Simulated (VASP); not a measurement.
Here is a VASP 6.6.1 calculation.

The input INCAR:

```
SYSTEM = MgSiN2
  PREC = Accurate
  ENCUT = 600
  EDIFF = 1E-6
  ISMEAR = 0
  SIGMA = 0.03
  LREAL = .False.
  LASPH = .True.
  NELM = 80
  ALGO = Normal
  ISIF = 3
  LWAVE = .False.
  LCHARG = .False.
  METAGGA = R2SCAN
  LMIXTAU = .True.
  IBRION = 2
  NSW = 90
  EDIFFG = -0.01
  KPAR = 4
```

The input KPOINTS:

```
Automatic mesh
0
Gamma
  6 4 6
  0 0 0
```

POSCAR

```
MgSiN2
1.0
    5.2707800000      0.0000000000      0.0000000000
    0.0000000000      6.4691600000      0.0000000000
    0.0000000000      0.0000000000      4.9840100000
Mg Si N
4 4 8
Direct
    0.0844800000      0.6225500000      0.9866000000
    0.9155200000      0.3774500000      0.4866000000
    0.4155200000      0.1225500000      0.4866000000
    0.5844800000      0.8774500000      0.9866000000
    0.0693000000      0.1249000000      0.0000000000
    0.9307000000      0.8751000000      0.5000000000
    0.4307000000      0.6249000000      0.5000000000
    0.5693000000      0.3751000000      0.0000000000
    0.0485500000      0.0956200000      0.3472000000
    0.9514500000      0.9043800000      0.8472000000
    0.4514500000      0.5956200000      0.8472000000
    0.5485500000      0.4043800000      0.3472000000
    0.1085900000      0.6552700000      0.4102000000
    0.8914100000      0.3447300000      0.9102000000
    0.3914100000      0.1552700000      0.9102000000
    0.6085900000      0.8447300000      0.4102000000
```

Potentials or basis: VASP PAW PBE potentials, release 64 (Mg, Si, N).

Run with:

```console
$ cat potpaw_PBE.64/Mg/POTCAR potpaw_PBE.64/Si/POTCAR potpaw_PBE.64/N/POTCAR > POTCAR
$ mpirun -np 4 vasp_std > vasp.out
```

(1) Estimate the relaxed cell.

(2) Predict the space group after relaxing (to 0.05 Å).

Results:

(1) a = 5.270 Å, b = 6.448 Å, c = 4.983 Å, α = 90.00°, β = 90.00°, γ = 90.00°.

(2) Pna2_1 (No. 33).

Time and hardware: the r2SCAN cell relaxation behind this (16 atoms in its input) took 28 min on 4 MPI ranks of Intel Xeon Platinum 8375C (Ice Lake). The host was shared, so the time is rough.
